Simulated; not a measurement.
# NaBi (P4/mmm): lattice vibrations

```
Na Bi
1.0
     3.39461    0.00000    0.00000
     0.00000    3.39461    0.00000
     0.00000    0.00000    4.83630
Na Bi
1 1
Direct
  0.50000 0.50000 0.50000
  0.00000 0.00000 0.00000
```

The conventional cell has a = 3.395 Å, b = 3.395 Å, c = 4.836 Å, α = 90.00°, β = 90.00°, γ = 90.00°. Around Na (atom 1) lie 4 Na at 3.39 Å and 8 Bi at 3.41 Å. Bi (atom 2) has 4 Bi at 3.39 Å and 8 Na at 3.41 Å as nearest neighbours.

Level of theory, where no other is named: PBEsol, all-electron LAPW, scalar-relativistic. k mesh 10×10×8, Fermi-Dirac smearing of 0.100 eV, basis error target 0.5 meV/atom. The cell was relaxed by PAW under this functional. The structure is one entry of a database and needn't be the stable phase.

Atoms are displaced by 0.01 Å in the smallest supercells that hold the wave vectors of a 2×2×2 mesh. Negative values stand for unstable modes.

Problem. What are the phonon energies at the solved wave vectors, in meV?

Solution. 

```json
{"q": "0.000 0.000 0.000", "point": "Gamma", "modes (meV)": "12.91 (×2), 19.95"}
{"q": "0.500 0.000 0.000", "point": "X", "modes (meV)": "5.12, 5.23, 7.00, 10.85, 17.77, 20.94"}
{"q": "0.500 0.500 0.000", "point": "M", "modes (meV)": "3.90 (×2), 7.98, 17.35, 20.07 (×2)"}
{"q": "0.000 0.000 0.500", "point": "Z", "modes (meV)": "4.11 (×2), 7.10, 11.94 (×2), 18.57"}
{"q": "0.500 0.000 0.500", "point": "R", "modes (meV)": "3.11, 5.67, 6.54, 10.97, 18.71, 20.85"}
{"q": "0.500 0.500 0.500", "point": "A", "modes (meV)": "5.52 (×2), 7.07, 17.15, 19.84 (×2)"}
```

Problem. Is the structure dynamically stable at these wave vectors?

Solution. Yes, no mode is unstable there; wave vectors off this mesh aren't tested.

Problem. How do the optical zone-centre modes decompose, and which are active?

Solution. Point group 4/mmm: Γ_opt = Eu + A2u.

| label | meV | activity | mostly |
| --- | --- | --- | --- |
| Eu | 12.91 | IR | Na (90 %) |
| A2u | 19.95 | IR | Na (90 %) |

In a metal the activity is that of symmetry alone; free carriers screen the infrared modes.

Problem. How well do frozen-core PAW files reproduce these all-electron values?

Solution. With a cutoff of 420 eV and displacements of 0.0025 Å, the r.m.s. difference over the modes is 0.1 cm⁻¹; the largest difference is 24.9 (PAW) against 25.1 cm⁻¹ (LAPW).

Caveats: responses of metals move with mesh and smearing; no spin-orbit coupling on heavy atoms; the frozen-core PAW files of the compared runs were fitted under PBE, their cores solved anew for this functional; a very soft zone-boundary mode, near an instability or sensitive to the mesh.

Cost: of two timed runs behind this (PBEsol phonon), the shorter took 7.1 min of wall time and the longer 60 min, on one thread of Arm Neoverse V2. Launch command: `dft run input.yaml --threads 1 --pin off --max-ram 3072MiB --backend cpu --events-out ev --progress --plain --runs-dir out`. The hosts were shared, and the program was a development build.
